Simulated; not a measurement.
# C (diamond type): how the settings move a single-point run

How sensitive is a single-point run of C (diamond type) to its settings? A reference run comes first, then one run with altered input.

Method: reference: DFT, PBE, all-electron PAW with datasets made for the crystal, scalar-relativistic.

### Step 1. The starting structure

It takes space group R-3m (No. 166, trigonal). The conventional cell has a = 2.843 Å, b = 2.843 Å, c = 6.964 Å, α = 90.00°, β = 90.00°, γ = 120.00°. C (site symmetry 3m) is surrounded by 1 C at 1.01 Å.

As a file:

```cif
data_structure
_symmetry_space_group_name_H-M 'R-3m:H'
_symmetry_Int_Tables_number 166
_cell_length_a 2.8431
_cell_length_b 2.8431
_cell_length_c 6.9641
_cell_angle_alpha 90.000
_cell_angle_beta 90.000
_cell_angle_gamma 120.000
_cell_volume 48.75
loop_
_atom_site_label
_atom_site_type_symbol
_atom_site_symmetry_multiplicity
_atom_site_Wyckoff_symbol
_atom_site_fract_x
_atom_site_fract_y
_atom_site_fract_z
_atom_site_occupancy
C1 C 6 c 0.00000 0.00000 0.57250 1
```

### Step 2. Baseline

Contents of input.yaml:

```yaml
crystal:
  lattice:
    - [0.0, 2.0103628793, 2.0103628793]
    - [2.0103628793, 0.0, 2.0103628793]
    - [2.0103628793, 2.0103628793, 0.0]
  atoms:
    - { symbol: C, position: [-0.2825, -0.0725, -0.0725] }
    - { symbol: C, position: [0.2825, 0.0725, 0.0725] }
kpoints:
  mp_grid: { grid: [13, 13, 13] }
scf:
  occupations: { method: fermi_dirac, width: 0.05 }
hamiltonian:
  xc: pbe
  pseudopotentials: { kind: all_electron, datasets: crystal }
output:
  forces: true
  stress: true
  eigenvalues: true
  efg: { contact_densities: true }
```

Command:

```sh
> dft run input.yaml --threads 1 --pin off --max-ram 2048MiB --backend cpu --events-out ev --progress --plain --runs-dir out
```

### Step 3. Variant: dr2_threshold 1.0e-11, scf.algorithm density_mixing

Changes to input.yaml since step 2:

```diff
@@ -12,2 +12,4 @@
   occupations: { method: fermi_dirac, width: 0.05 }
+  convergence: { dr2_threshold: 1.0e-11 }
+  algorithm: density_mixing
 hamiltonian:
```

**Question.** What will these runs give? Wanted: for each run, ending; energy change; pressure; gap; force.

As calculated:

| run | ending | energy change | pressure (GPa) | gap (eV) | force (eV/Å) | cycles | time |
| --- | --- | --- | --- | --- | --- | --- | --- |
| reference | converged | 0 | 116.0 | 0.00 | 43.70 | 7 | 15 s |
| 1: dr2_threshold 1.0e-11, scf.algorithm density_mixing | converged | 0.0 meV/atom | 116.0 | 0.00 | 43.70 | 9 | 17 s |

Residual by cycle in the longest SCF loop of each run; runs are numbered as in the table. The quantity is the density residual dr2, in eV.

| cycle | reference | run 1 |
| --- | --- | --- |
| 1 | 8.84 | 8.84 |
| 2 | 0.207 | 0.207 |
| 3 | 0.00881 | 0.00881 |
| 4 | 2.4e-4 | 2.4e-4 |
| 5 | 8.7e-6 | 8.7e-6 |
| 6 | 1.0e-7 | 9.9e-8 |
| 7 | 1.8e-8 | 1.4e-8 |
| 8 | - | 2.4e-10 |
| 9 | - | 4.9e-12 |

**Reading.** Same state: the changed convergence setting and solver leaves the energy within 0.5 meV/atom. Cost: 9 SCF cycles against 7. The structure is not at rest: the sound run finds 116 GPa, so these are no properties of the relaxed crystal. 

**Sources of the measured values.**

Fullerene $\mathrm{C_{60}}$: measured properties of the molecular solid

The space group $R\bar{3}m$ belongs to the rhombohedral polymer of $\mathrm{C_{60}}$, but the values below describe unpolymerised molecules, whose pure solid is face-centred cubic at room temperature. The Raman pentagon-pinch mode shows this for the films in which it was measured, since in the polymer it lies roughly $60\ \mathrm{cm^{-1}}$ lower.

That mode, $A_g(2)$, was found at $1465\ \mathrm{cm^{-1}}$ in a 160 nm film on Si(100), with 514.5 nm excitation [3], and at $1468\ \mathrm{cm^{-1}}$ in a film between gold mirrors, where tuning the cavity enhanced it selectively [4]. Calibration or laser heating could account for the difference. The cavity spectra also gave the lowest $H_g$ mode at $270\ \mathrm{cm^{-1}}$ and the breathing mode $A_g(1)$ at $495\ \mathrm{cm^{-1}}$ [4]. All three were measured at room temperature. Anharmonicity places the observed pinch mode below its harmonic frequency, by roughly 1 to 2%.

Neutral $\mathrm{C_{60}}$ segregated within nominal $\mathrm{Na_2C_{60}}$ absorbs in the infrared at $1428\ \mathrm{cm^{-1}}$, the $T_{1u}(4)$ mode, at room temperature [2]. In the same material, a $^{13}\mathrm{C}$ NMR line at 143 ppm relative to TMS, which appeared with a repetition time of 250 s, was assigned to the neutral molecules [2].

The optical absorption edge of an unirradiated 230 nm film on quartz gave a gap of 1.97 eV; reported gaps run from about 1.5 eV in highly crystalline films to 2.3 eV in highly disordered ones [3]. Two-photon photoemission from a film on graphite gave a HOMO–LUMO separation of 2.9 eV, read from peak to peak for the outermost layer and dependent on the assignment of one peak to the LUMO of the neutral molecule [1]. The paper holds that it exceeds the bulk gap because surface molecules have fewer neighbours, but the bulk gap it cites was taken from thresholds, not peaks [1]; peak-to-peak separations from direct and inverse photoemission are larger, roughly 3.5 eV. The optical and transport gaps are different quantities: electron–hole attraction lowers the optical gap below the transport gap. Photoelectron spectroscopy put the HOMO onset 1.8 eV below the Fermi level on graphite [1].

The C 1s binding energy was 284.6 eV in air-exposed powder pressed into a pellet [5], and 285.0 eV for the fitted $sp^2$ component of a partly surface-oxidised powder [6]. Energy referencing and peak fitting may both contribute to the difference. In X-ray absorption by free-standing crystallites, the last $\pi^*$ peak lies at 288.5 eV, assigned to an $a_g$ orbital with the help of calculation [5].

Sources

[1] "Direct observation of photocarrier electron dynamics in C60 films on graphite by time-resolved two-photon photoemission" (2016, doi:10.1038/srep35853)
[2] "Phase segregation on the nanoscale in Na2C60" (2006, arXiv:cond-mat/0607245)
[3] "Swift Heavy Ion Induced Modification Studies of C60 Thin Films" (2002, arXiv:cond-mat/0207602)
[4] "Microcavity Enhanced Raman Spectroscopy of Fullerene C60 Bucky Balls" (2020, doi:10.3390/s20051470)
[5] "Spectromicroscopy of C60 and azafullerene C59N: Identifying surface adsorbed water" (2016, doi:10.1038/srep35605)
[6] "Fullerene Rosette: Two-Dimensional Interactive Nanoarchitectonics and Selective Vapor Sensing" (2022, doi:10.3390/ijms23105454)

Cost: of two timed runs behind this (inputs of 2 atoms), the shorter needed 15 s of wall time and the longer 17 s, on one thread of Arm Neoverse V2. The hosts were shared, and the program was a development build.
